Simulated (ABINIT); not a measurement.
Crystal: TiO.

```
Ti O
1.0
     2.85161    0.00000    0.00000
    -1.42580    2.46956    0.00000
     0.00000    0.00000    5.56750
Ti O
2 2
Direct
  0.66667 0.33333 0.75000
  0.33333 0.66667 0.25000
  0.00000 0.00000 0.50000
  0.00000 0.00000 0.00000
```

The cell comes from a database or a generator and needn't be the stable form of this composition.

- Program: ABINIT 10.8.3 (patched build)
- Task: single point
- Functional: PBEsol
- Potentials or basis: PseudoDojo NC SR PBEsol v0.4.1 standard
- Cutoff: 1143 eV
- k mesh: 11 × 11 × 5
- Occupations: fermi-dirac, width 0.05 eV
- Spin: no spin polarisation

On this cell: pressure -10.4 GPa; largest force under 0.003 eV/Å; band gap on the k mesh none (metal or under the smearing width).

The same run follows on a disturbed copy (atoms moved at random, drawn with an rms of 0.05 Å):

```
CELL_PARAMETERS angstrom
2.85161 0.00000 0.00000
-1.42580 2.46956 0.00000
0.00000 0.00000 5.56750
ATOMIC_POSITIONS crystal
Ti 0.67189 0.31794 0.75266
Ti 0.32931 0.65893 0.25927
O 0.00238 0.00324 0.49778
O 0.99564 0.98510 0.00258
```

**Question.** What changes?

**Answer.** The energy (extrapolated to zero smearing) moves by +7.8 meV/atom; pressure -10.0 GPa; largest force 0.866 eV/Å; band gap on the k mesh none (metal or under the smearing width).

Forces on the atoms (eV/Å):
```
Ti  -0.179  0.114  0.124
Ti   0.052  0.054 -0.862
O    0.079 -0.238  0.567
O    0.047  0.070  0.171
```

Stress tensor (GPa, compression positive):
```
 -9.13   0.02   0.03
  0.02  -8.77  -0.25
  0.03  -0.25 -12.10
```

Caveats: semilocal functionals often make such compounds metallic where correlation or magnetic order opens a gap, which also shifts bond lengths.

Timing: of two timed runs behind this (PBEsol single point; inputs of 4 atoms), the shorter took 59 s of wall time and the longer 7.1 min, on 4 MPI ranks of Arm Neoverse V2. Launch command: `mpirun --bind-to none -np 4 abinit run.abi > log 2>&1`. The hosts were shared with other jobs, which can slow a run.
